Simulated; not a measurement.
## What a strained BaTiO3 layer does to its nuclei

Cell: a COD entry, ions relaxed with PBE at fixed cell.

```xyz
5
Lattice="3.9998 0.0000 0.0000 0.0000 3.9998 0.0000 0.0000 0.0000 4.0180" Properties=species:S:1:pos:R:3 pbc="T T T"
Ba    0.0000    0.0000   -0.0119
Ti    1.9999    1.9999    1.9393
O     1.9999    1.9999    0.0895
O     1.9999    0.0000    2.0613
O     0.0000    1.9999    2.0613
```

Atom numbers follow the list; atoms alike are taken as one site, whose name carries the number of the first.

Method: Kohn–Sham DFT, PBE, plane waves and PAW, scalar-relativistic, 420 eV cutoff, Γ-centred 8×8×8 k-points, Fermi–Dirac smearing 0.02 eV.

The cell is stretched along z (the third Cartesian axis of the run's cell), x and y held, and the ions relax again each time.

| strain along z (%) | Ba: V along z (10²¹ V/m²) | Ti: V along z (10²¹ V/m²) | O3: V along z (10²¹ V/m²) | O4: V along z (10²¹ V/m²) |
| --- | --- | --- | --- | --- |
| -3 | -0.24 | -2.51 | 1.52 | -1.78 |
| -2 | -0.39 | -1.60 | 1.60 | -1.67 |
| -1 | -0.55 | -0.81 | 1.60 | -1.57 |
| 0 | -0.69 | -0.10 | 1.59 | -1.46 |
| +1 | -0.82 | 0.53 | 1.56 | -1.35 |
| +2 | ? | ? | ? | ? |
| +3 | -0.96 | 1.53 | 1.46 | -1.14 |

**Question.** Estimate the row at +2 % from the others.

**Answer.** Ba: -0.91; Ti: 1.06; O3: 1.51; O4: -1.25. Worked for Ba: a straight line through the other 6 rows has a slope of -0.123 × 10²¹ V/m² per per cent of strain and gives -0.90 at +2 %, against -0.91 from the run; over all rows the step per per cent runs from -0.15 at the compressed end to -0.056 at the stretched end, so the response isn't a straight line. Worked for Ti: a straight line through the other 6 rows has a slope of 0.672 × 10²¹ V/m² per per cent of strain and gives 1.07 at +2 %, against 1.06 from the run; over all rows the step per per cent runs from 0.91 at the compressed end to 0.47 at the stretched end, so the response isn't a straight line. For 47Ti that is 4.9 MHz of C_Q per per cent.

At this cell the principal stresses reach 5 GPa in size with PBE, which can matter for small gradients. Without spin–orbit coupling (the program notes it for Ba) the gradients can shift by some per cent, and by up to a factor of two, as the program warns.

Time and hardware: 7 timed runs behind this (inputs of 5 atoms) took 47 to 58 s of wall time each (median 53 s), on one thread of Intel Xeon Platinum 8488C (Sapphire Rapids). Launch command: `dft run input.yaml --threads 1 --pin off --max-ram 3072MiB --backend cpu --events-out ev --progress --plain --runs-dir out`. The hosts were shared, and the program was a development build.
